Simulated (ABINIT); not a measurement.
**CaF2 (Fluorite): dielectric tensor with PBE**

Crystal: CaF2 (Fluorite).

```xyz
3
Lattice="0.0000 2.7310 2.7310 2.7310 0.0000 2.7310 2.7310 2.7310 0.0000" Properties=species:S:1:pos:R:3 pbc="T T T"
Ca    0.0000    0.0000    0.0000
F     4.0965    4.0965    4.0965
F     1.3655    1.3655    1.3655
```

* Program: ABINIT 10.8.3 (patched build)
* Task: dielectric tensor
* Functional: PBE
* Potentials or basis: PseudoDojo NC SR PBE v0.4.1 standard
* Cutoff: 952 eV
* k mesh: 4 × 4 × 4, with 4 shifts
* Occupations: fixed
* Spin: no spin polarisation
* Stop of the response cycle (tolvrs): 1e-10
* Acoustic sum rule (asr): 1

```
Electronic dielectric tensor (diagonal) : 2.27
Born charges (mean of the diagonal)     : Ca +2.37; F -1.18 e
```

Electronic dielectric tensor:
```
2.27 0.00 0.00
0.00 2.27 0.00
0.00 0.00 2.27
```

Born effective charge tensors (e):
atom 1, Ca
```
2.37 0.00 0.00
0.00 2.37 0.00
0.00 0.00 2.37
```
atom 2, F
```
-1.18  0.00  0.00
 0.00 -1.18  0.00
 0.00  0.00 -1.18
```
atom 3, F
```
-1.18  0.00  0.00
 0.00 -1.18  0.00
 0.00  0.00 -1.18
```

Time and hardware: a run of the ABINIT calculation behind this (3 atoms in its input) needed 2.7 min (wall time) on 4 MPI ranks of Arm Neoverse V1. The host was shared, so the time is rough.
